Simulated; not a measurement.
Runs of the program on SbAs. Symmetry: R3m, No. 160, trigonal system. Conventional cell: a = 4.065 Å, b = 4.065 Å, c = 11.150 Å, α = 90.00°, β = 90.00°, γ = 120.00°. Sb (site symmetry 3m) is surrounded by 3 As at 2.73 Å. As (site symmetry 3m) has 3 Sb at 2.73 Å as nearest neighbours. The cell is a database's computed one.

| task | level | spin | cell | k mesh | points for each segment of the path | gap on the mesh (eV) | pressure (GPa) | largest force (eV/Å) |
| --- | --- | --- | --- | --- | --- | --- | --- | --- |
| band structure | PBE | off | as given | 8 × 8 × 8 | 14 | none | (b) | (a) |
| band structure | PBEsol | off | as given | 8 × 8 × 8 | 14 | none | -1.7 | 0.10 |
| relaxation of cell and atoms | PBEsol | off | relaxed | 8 × 8 × 8 | - | - | 0.0 | 0.01 |
| band structure | LDA | SOC, no magnetisation | as given | 6 × 6 × 6 | 14 | none | -3.1 | 0.05 |
| band structure | LDA | off | as given | 8 × 8 × 8 | 14 | none | -3.0 | - |

Alike in all rows: potentials or basis built-in PAW; cutoff (eV) 420; smearing fermi-dirac 0.05 eV.

Task: Estimate the missing entries.

Result: (a) 0.16; (b) 1.1.

Caveats: the PAW data sets come from PBE, with cores solved anew for the run's functional, which leaves a small shift of forces and pressure (some runs); spin-orbit coupling is left out, which moves the levels of the heavy elements (some runs); the plane-wave basis is chosen anew once the cell has moved, so the energies of steps on either side of that aren't comparable (some runs).

A k mesh can miss the band edges, and rows without SOC leave out spin-orbit coupling on As, Sb.

A gap of «none» marks a metal or a gap under the smearing width.

Wall-clock times with 2 atoms in the input: PBE band structure, 7.7 s; PBEsol band structure, 10 s; LDA band structure, 10 s; LDA band structure with spin-orbit coupling, 20 s; PBEsol cell relaxation, 22 s. They ran on 2 threads of Intel Xeon Platinum 8259CL (Skylake/Cascade Lake). The times give a sense of scale, and aren't a controlled comparison. The hosts were shared with other jobs. The program was a development build.
